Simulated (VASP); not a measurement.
Runs of VASP 6.6.1 on TaCu2N2. The cell holds a slab with vacuum, 5 atoms: a = 3.136 Å, b = 3.136 Å, c = 20.813 Å, α = 90.00°, β = 90.00°, γ = 120.00°. 

```csv
task,level,cell,smearing,atoms held fixed (from 0),gap on the mesh (eV),largest force (eV/Å)
work function,PBE,"the (0 0 1) slab of TaCuN2, cut from the database cell, not relaxed",gaussian 0.05 eV,-,none,6.09
relaxation of the atoms,BEEF-vdW,"atoms relaxed from: the (0 0 1) slab of TaCuN2, cut from the database cell, not relaxed",gaussian 0.05 eV,"[0, 2]",none,-
relaxation of the atoms,PBE+dDsC,"atoms relaxed from: the (0 0 1) slab of TaCuN2, cut from the database cell, not relaxed",gaussian 0.05 eV,"[0, 2]",none,-
single point,PBE,"the (0 0 1) slab of TaCuN2, cut from the database cell, not relaxed",fermi-dirac 0.05 eV,-,none,(a)
```

Alike in all rows: potentials or basis VASP PAW PBE potentials, release 64 (Cu, N, Ta_pv); no spin polarisation; k mesh 10 × 10 × 1; cutoff (eV) 520.

Task: Estimate the missing entries.

Result: (a) 6.10.

Caveats: the run has no spin polarisation; the PAW data sets were made with another functional, which shifts forces and pressure a little (some runs).

A k mesh can miss the band edges, and the runs leave out spin-orbit coupling on Ta.

A gap of «none» marks a metal or a gap under the smearing width.

Time and hardware: 4 timed runs behind this needed 1.9 to 50 min of wall time each, on one MPI rank of Intel Xeon Platinum 8259CL (Skylake/Cascade Lake). Among them: PBE single point, 2.3 min; BEEF-vdW relaxation, 50 min. Launch command: `mpirun -np 1 vasp_std > vasp.out`. The times give a sense of scale, and aren't a controlled comparison. The hosts were shared with other jobs, which can slow a run.
